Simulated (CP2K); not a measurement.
# LaP (Fm-3m) in CP2K: reference runs

How does LaP come out in PBE? The cell is run as given and disturbed.

Everything below comes from runs of CP2K 2026.2. Logs are shortened: lines on timing, memory, paths and dates and some standing lists are left out, and cuts for length are marked.

## 1. Starting point

It takes space group Fm-3m (No. 225, cubic). Conventional cell: a = 6.025 Å, b = 6.025 Å, c = 6.025 Å, α = 90.00°, β = 90.00°, γ = 90.00°. Around La (site symmetry m-3m) lie 6 P at 3.01 Å. Around P (site symmetry m-3m) lie 6 La at 3.01 Å.

## 2. Single point, PBE

The input, lap_scf.inp:

```
&GLOBAL
  PROJECT lap_scf
  RUN_TYPE ENERGY_FORCE
  PRINT_LEVEL LOW
&END GLOBAL
&FORCE_EVAL
  METHOD QS
  STRESS_TENSOR ANALYTICAL
  &DFT
    BASIS_SET_FILE_NAME BASIS_MOLOPT_UCL
    BASIS_SET_FILE_NAME BASIS_MOLOPT_UZH
    POTENTIAL_FILE_NAME GTH_POTENTIALS
    &MGRID
      CUTOFF 450
      REL_CUTOFF 60
      NGRIDS 4
    &END MGRID
    &QS
      METHOD GPW
      EPS_DEFAULT 1.0E-10
    &END QS
    &KPOINTS
      SCHEME MONKHORST-PACK 8 8 8
      GAMMA_CENTERED T
      SYMMETRY T
      SYMMETRY_BACKEND SPGLIB
    &END KPOINTS
    &SCF
      SCF_GUESS ATOMIC
      EPS_SCF 1.0E-6
      MAX_SCF 100
      ADDED_MOS 15
      CHOLESKY OFF
      EPS_EIGVAL 1.0E-7
      &DIAGONALIZATION ON
        ALGORITHM STANDARD
      &END DIAGONALIZATION
      &MIXING ON
        METHOD BROYDEN_MIXING
        ALPHA 0.4
        BETA 1.5
        NBUFFER 8
      &END MIXING
      &SMEAR ON
        METHOD FERMI_DIRAC
        ELECTRONIC_TEMPERATURE 580.23
      &END SMEAR
    &END SCF
    &XC
      &XC_FUNCTIONAL PBE
      &END XC_FUNCTIONAL
    &END XC
    &PRINT
      &KPOINTS ON
      &END KPOINTS
      &MULLIKEN ON
      &END MULLIKEN
      &MO ON
        ENERGIES T
        OCCUPATION_NUMBERS T
        &EACH
          QS_SCF 0
        &END EACH
        ADD_LAST NUMERIC
      &END MO
      &LOWDIN ON
      &END LOWDIN
      &HIRSHFELD ON
        SHAPE_FUNCTION DENSITY
      &END HIRSHFELD
    &END PRINT
  &END DFT
  &SUBSYS
    &CELL
      ABC 4.2603183566 4.2603183567 4.2603183567
      ALPHA_BETA_GAMMA 60.0000000007 60.0000000004 60.0000000005
      PERIODIC XYZ
    &END CELL
    &COORD
      SCALED
      La  0.0000000000 0.0000000000 0.0000000000
      P   0.5000000000 0.5000000000 0.5000000000
    &END COORD
    &KIND La
      BASIS_SET TZVP-MOLOPT-SR-GTH-q11
      POTENTIAL GTH-PBE-q11
    &END KIND
    &KIND P
      BASIS_SET TZVP-MOLOPT-PBE-GTH-q5
      POTENTIAL GTH-PBE-q5
      POTENTIAL_FILE_NAME POTENTIAL_UZH
    &END KIND
    &PRINT
      &ATOMIC_COORDINATES ON
      &END ATOMIC_COORDINATES
      &CELL ON
      &END CELL
    &END PRINT
  &END SUBSYS
  &PRINT
    &FORCES ON
    &END FORCES
    &STRESS_TENSOR ON
    &END STRESS_TENSOR
  &END PRINT
&END FORCE_EVAL
```

Potentials or basis: GTH_POTENTIALS La GTH-PBE-q11; POTENTIAL_UZH P GTH-PBE-q5; TZVP-MOLOPT-SR-GTH, TZVP-MOLOPT-PBE-GTH basis.

Launch:

```sh
> OMP_NUM_THREADS=1 cp2k.psmp -i lap_scf.inp -o lap_scf.out
```

lap_scf.out:

```text

 CP2K| version string:                                       CP2K version 2026.2
 CP2K| Input file name                                               lap_scf.inp

 GLOBAL| Force Environment number                                              1
 GLOBAL| Basis set file name                                    BASIS_MOLOPT_UCL
 GLOBAL| Potential file name                                      GTH_POTENTIALS
 GLOBAL| MM Potential file name                                     MM_POTENTIAL
 GLOBAL| Coordinate file name                                      __STD_INPUT__
 GLOBAL| Method name                                                        CP2K
 GLOBAL| Project name                                                    lap_scf
 GLOBAL| Run type                                                   ENERGY_FORCE
 GLOBAL| FFT library                                                       FFTW3
[... 8 lines left out ...]
 GLOBAL| CPU model name                                                  UNKNOWN

 CELL| Volume [angstrom^3]:                                            54.677816
 CELL| Vector a [angstrom]:       4.260     0.000     0.000   |a| =     4.260318
 CELL| Vector b [angstrom]:       2.130     3.690     0.000   |b| =     4.260318
 CELL| Vector c [angstrom]:       2.130     1.230     3.479   |c| =     4.260318
 CELL| Angle (b,c), alpha [degree]:                                    60.000000
 CELL| Angle (a,c), beta  [degree]:                                    60.000000
 CELL| Angle (a,b), gamma [degree]:                                    60.000000
 CELL| Numerically orthorhombic:                                              NO
 CELL| Periodicity                                                           XYZ

 CELL_REF| Volume [angstrom^3]:                                        54.677816
 CELL_REF| Vector a [angstrom     4.260     0.000     0.000   |a| =     4.260318
 CELL_REF| Vector b [angstrom     2.130     3.690     0.000   |b| =     4.260318
 CELL_REF| Vector c [angstrom     2.130     1.230     3.479   |c| =     4.260318
 CELL_REF| Angle (b,c), alpha [degree]:                                60.000000
 CELL_REF| Angle (a,c), beta  [degree]:                                60.000000
 CELL_REF| Angle (a,b), gamma [degree]:                                60.000000
 CELL_REF| Numerically orthorhombic:                                          NO
 CELL_REF| Periodicity                                                       XYZ

[... 9 lines left out ...]

  Total number of            - Atomic kinds:                                   2
                             - Atoms:                                          2
                             - Shell sets:                                     2
                             - Shells:                                        18
                             - Primitive Cartesian functions:                 11
                             - Cartesian basis functions:                     59
                             - Spherical basis functions:                     52

  Maximum angular momentum of- Orbital basis functions:                        3
                             - Local part of the GTH pseudopotential:          2
                             - Non-local part of the GTH pseudopotential:      3

 MODULE QUICKSTEP: ATOMIC COORDINATES IN ANGSTROM

   Atom Kind Element         X             Y             Z       Z(eff)     Mass
      1    1 La   57      0.000000      0.000000      0.000000  11.0000 138.9055
      2    2 P    15      4.260318      2.459696      1.739268   5.0000  30.9738

 SCF PARAMETERS         Density guess:                                    ATOMIC
                        --------------------------------------------------------
                        max_scf:                                             100
                        max_scf_history:                                       0
                        max_diis:                                              4
[... 5 lines left out ...]
                        --------------------------------------------------------
                        level_shift [a.u.]:                             0.000000
                        added MOs                                        15    0
                        --------------------------------------------------------
                        Mixing method:                            BROYDEN_MIXING
[... 11 lines left out ...]
 *******************************************************************************
 BRILLOUIN| K-point scheme                                        Monkhorst-Pack
 BRILLOUIN| K-Point grid                                             8    8    8
 BRILLOUIN| Gamma-centered k-point mesh                                     ON
 BRILLOUIN| K-point symmetry accuracy                               0.100000E-05
 BRILLOUIN| K-Point point group symmetrization                                ON
 BRILLOUIN| Symmetry backend                                             SPGLIB
 BRILLOUIN| Symmetry reduction method                                    SPGLIB
 BRILLOUIN| Wavefunction type                                            COMPLEX
 BRILLOUIN| List of Kpoints [2 Pi/Bohr]                                       29
 BRILLOUIN| Number           Weight            X              Y              Z
 BRILLOUIN|     1           0.01562       -0.37500       -0.37500       -0.37500
 BRILLOUIN|     2           0.04688       -0.37500       -0.37500       -0.25000
 BRILLOUIN|     3           0.04688       -0.37500       -0.37500       -0.12500
 BRILLOUIN|     4           0.01172       -0.37500       -0.37500        0.00000
 BRILLOUIN|     5           0.04688       -0.37500       -0.37500        0.12500
 BRILLOUIN|     6           0.02344       -0.37500       -0.37500        0.25000
[... 21 lines left out ...]
 BRILLOUIN|    28           0.00781        0.00000        0.00000        0.50000
 BRILLOUIN|    29           0.00586        0.00000        0.50000        0.50000
 *******************************************************************************

 Extrapolation method: initial_guess

 Number of electrons:                                                         16
 Number of occupied orbitals:                                                  8
 Number of molecular orbitals:                                                23

 Number of orbital functions:                                                 52
 Number of independent orbital functions:                                     52

 SCF WAVEFUNCTION OPTIMIZATION

  Step     Update method      Time    Convergence         Total energy    Change
  ------------------------------------------------------------------------------
     1 NoMix/Diag. 0.40E+00    5.4     1.21821407       -38.6088954452 -3.86E+01
     2 Broy./Diag. 0.40E+00    6.1     0.04574147       -38.2202516083  3.89E-01
     3 Broy./Diag. 0.40E+00    6.1     0.10060225       -38.3148515383 -9.46E-02
     4 Broy./Diag. 0.40E+00    6.1     0.01295983       -38.3886426359 -7.38E-02
     5 Broy./Diag. 0.40E+00    6.1     0.00951345       -38.3699087233  1.87E-02
     6 Broy./Diag. 0.40E+00    6.1     0.00152945       -38.3742625762 -4.35E-03
     7 Broy./Diag. 0.40E+00    6.1     0.00059057       -38.3747536081 -4.91E-04
     8 Broy./Diag. 0.40E+00    6.1     0.00090165       -38.3777121967 -2.96E-03
     9 Broy./Diag. 0.40E+00    6.0     0.00004071       -38.3787536824 -1.04E-03
    10 Broy./Diag. 0.40E+00    6.1     0.00007647       -38.3790126592 -2.59E-04
    11 Broy./Diag. 0.40E+00    6.1     0.00000643       -38.3791347971 -1.22E-04
    12 Broy./Diag. 0.40E+00    6.1     0.00000401       -38.3791521333 -1.73E-05
    13 Broy./Diag. 0.40E+00    6.1     0.00000019       -38.3791558459 -3.71E-06

  *** SCF run converged in    13 steps ***

  Electronic density on regular grids:        -15.9999999997        0.0000000003
  Core density on regular grids:               15.9999999980       -0.0000000020
  Total charge density on r-space grids:       -0.0000000017
  Total charge density g-space grids:          -0.0000000017

  Overlap energy of the core charge distribution:               0.00000000000001
  Self energy of the core charge distribution:                -80.19690715113541
  Core Hamiltonian energy:                                     16.10210487479015
  Hartree energy:                                              31.78830874238515
  Exchange-correlation energy:                                 -6.07255761864289
  Electronic entropic energy:                                  -0.00010469333604
  Fermi energy:                                                 0.27022456864738

  Total energy:                                               -38.37915584586995
  Total energy (extrapolated to T->0):                        -38.37910349920193

 MO| EIGENVALUES AND OCCUPATION NUMBERS FOR K POINT 1
 MO|
 MO|  Index      Eigenvalue [a.u.]        Eigenvalue [eV]             Occupation
 MO|      1              -0.938578             -25.540010               2.000000
 MO|      2              -0.325848              -8.866772               2.000000
 MO|      3              -0.306379              -8.336995               2.000000
 MO|      4              -0.306379              -8.336995               2.000000
 MO|      5              -0.025573              -0.695878               2.000000
 MO|      6               0.168028               4.572280               2.000000
[... 15 lines left out ...]
 MO|     22               0.691462              18.815642               0.000000
 MO|     23               0.699187              19.025857               0.000000
 MO| Sum:                                                              16.000000
 MO| E(Fermi):            0.270225 a.u.          7.353184 eV
[... 354 lines left out ...]
 MO|      3              -0.311627              -8.479811               2.000000
 MO|      4              -0.307923              -8.379006               2.000000
 MO|      5              -0.033441              -0.909986               2.000000
 MO|      6               0.181190               4.930439               2.000000
[... 15 lines left out ...]
 MO|     22               0.635917              17.304189               0.000000
 MO|     23               0.701005              19.075309               0.000000
 MO| Sum:                                                              16.000000
 MO| E(Fermi):            0.270225 a.u.          7.353184 eV

 [... the levels of further k-points ...]

 !-----------------------------------------------------------------------------!
                     Mulliken Population Analysis

 #  Atom  Element  Kind  Atomic population                           Net charge
       1     La       1         10.182130                              0.817870
       2     P        2          5.817870                             -0.817870
 # Total charge                             16.000000                  0.000000

 !-----------------------------------------------------------------------------!

 !-----------------------------------------------------------------------------!
                           Hirshfeld Charges

  #Atom  Element  Kind  Ref Charge     Population                    Net charge
      1       La     1      11.000         10.749                         0.251
      2       P      2       5.000          5.251                        -0.251

  Total Charge                                                            0.000
 !-----------------------------------------------------------------------------!

 LOWDIN POPULATION ANALYSIS

 #  Atom  Element  Kind  Atomic population                           Net charge
       1     La       1         11.402691                             -0.402691
       2     P        2          4.597309                              0.402691
 # Total charge                             16.000000                 -0.000000

 ENERGY| Total FORCE_EVAL ( QS ) energy [hartree]            -38.379155288613312

 FORCES| Atomic forces [hartree/bohr]
 FORCES|   Atom     x               y               z               |f|
 FORCES|      1  1.83497956E-15  2.60503095E-15 -1.60330956E-14   1.63466660E-14
 FORCES|      2  5.52376542E-15  7.88936012E-16  2.30845016E-14   2.37492867E-14
 FORCES| Sum     7.35874497E-15  3.39396697E-15  7.05140607E-15
 FORCES| Total atomic force                                       1.07420886E-14

 STRESS| Analytical stress tensor [bar]
 STRESS|                        x                   y                   z
 STRESS|      x        1.30388043449E+04   2.11807338931E-02   1.02934368254E-02
 STRESS|      y        2.11807338931E-02   1.30387737838E+04   4.06587413230E-03
 STRESS|      z        1.02934368254E-02   4.06587413230E-03   1.30387621976E+04
 STRESS| 1/3 Trace                                             1.30387801088E+04
 STRESS| Determinant                                           2.21672022543E+12

 STRESS| Eigenvectors and eigenvalues of the analytical stress tensor [bar]
 STRESS|                        1                   2                   3
 STRESS| Eigenvalues   1.30387596639E+04   1.30387632809E+04   1.30388173815E+04
 STRESS|      x          -0.303611948091     -0.377659187071      0.874753292876
 STRESS|      y           0.186376553252      0.876814920373      0.443237380881
 STRESS|      z           0.934389407782     -0.297605668348      0.195824668499
```

It took 96 s on 1 thread of Arm Neoverse V1, shared host; peak memory 0.4 GiB.

Results:

```
Free energy            : -1044.3499 eV
Pressure               : 1.3 GPa
Band gap on the k mesh : none (metal or under the smearing width)
Mulliken charges       : La +0.82; P -0.82 e
Hirshfeld charges      : La +0.25; P -0.25 e
```

Caveat: Mulliken charges move with the basis; the basis of atomic orbitals isn't converged, which shifts pressures, moduli and gaps.

(Part 1 of 2 ends here.)
